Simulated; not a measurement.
The system is ZnSiP2.

```
CELL_PARAMETERS angstrom
-2.68670 2.68670 5.23003
2.68670 -2.68670 5.23003
2.68670 2.68670 -5.23003
ATOMIC_POSITIONS crystal
Zn 0.75000 0.25000 0.50000
Zn 0.00000 0.00000 0.00000
P 0.14230 0.62500 0.01730
P 0.60770 0.12500 0.98270
P 0.87500 0.85770 0.48270
P 0.37500 0.39230 0.51730
Si 0.25000 0.75000 0.50000
Si 0.50000 0.50000 0.00000
```

The cell is a database's computed one.

- Program: an electronic-structure code
- Task: relaxation of cell and atoms
- Functional: PBE
- Potentials or basis: NC
- Cutoff: 1143 eV (not typed: the program's choice for these potentials)
- k mesh: 7 × 7 × 7
- Occupations: fermi-dirac, width 0.05 eV
- Spin: no spin polarisation

At the start: volume 18.88 Å³/atom.

Problem. Where does the relaxation end?

Solution. It ends after 4 steps and the volume is 19.33 Å³/atom (+2.4 %); space group I-42d (No. 122, to 0.05 Å).

Step by step:
| step | energy change (eV) | largest force (eV/Å) | volume (Å³) |
| --- | --- | --- | --- |
| 1 | 0.0000 | 0.0604 | 151.01 |
| 2 | -0.0218 | 0.0148 | 153.39 |
| 3 | -0.0248 | 0.0022 | 154.65 |
| 4 | -0.0249 | 0.0022 | 154.65 |

Final structure:
```
Zn P Si
1.0
    -2.70887    2.70887    5.26896
     2.70887   -2.70887    5.26896
     2.70887    2.70887   -5.26896
Zn P Si
2 4 2
Direct
  0.75000 0.25000 0.50000
  0.00000 0.00000 0.00000
  0.14215 0.62500 0.01715
  0.60785 0.12500 0.98285
  0.87500 0.85785 0.48285
  0.37500 0.39215 0.51715
  0.25000 0.75000 0.50000
  0.50000 0.50000 0.00000
```

Caveat: the plane-wave basis is chosen anew once the cell has moved, so the energies of steps on either side of that aren't comparable.

Run time: the PBE cell relaxation behind this (8 atoms in its input) took 2.4 min on 4 threads of Arm Neoverse V1, with a peak memory of 1.4 GiB. Command: `dft run input.yaml --threads 4 --pin off --max-ram 11264MiB --backend cpu --events-out ev --progress --plain --runs-dir out`. The host was shared with other jobs. The program was a development build.
